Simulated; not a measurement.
Pb:

```
CELL_PARAMETERS angstrom
0.00000 2.47502 2.47502
2.47502 0.00000 2.47502
2.47502 2.47502 0.00000
ATOMIC_POSITIONS crystal
Pb 0.00000 0.00000 0.00000
```

Base run:

* Program: an electronic-structure code
* Functional: PBEsol
* Potentials or basis: all-electron LAPW, scalar-relativistic
* Cutoff: 154 eV (chosen from the basis error)
* Basis error allowed: 0.001 eV/atom
* k mesh: 9 × 9 × 9
* Occupations: fermi-dirac, width 0.05 eV
* Spin: no spin polarisation

Its results: pressure -0.6 GPa.

The run is repeated on the same cell with these changes: functional from PBEsol to r2SCAN. What comes out?

Pressure 1.1 GPa.

Time and hardware: of two timed runs behind this, the shorter took 4.8 s of wall time and the longer 6.6 s, on one thread of Arm Neoverse V2. The hosts were shared, so the times are rough. The program was a development build.
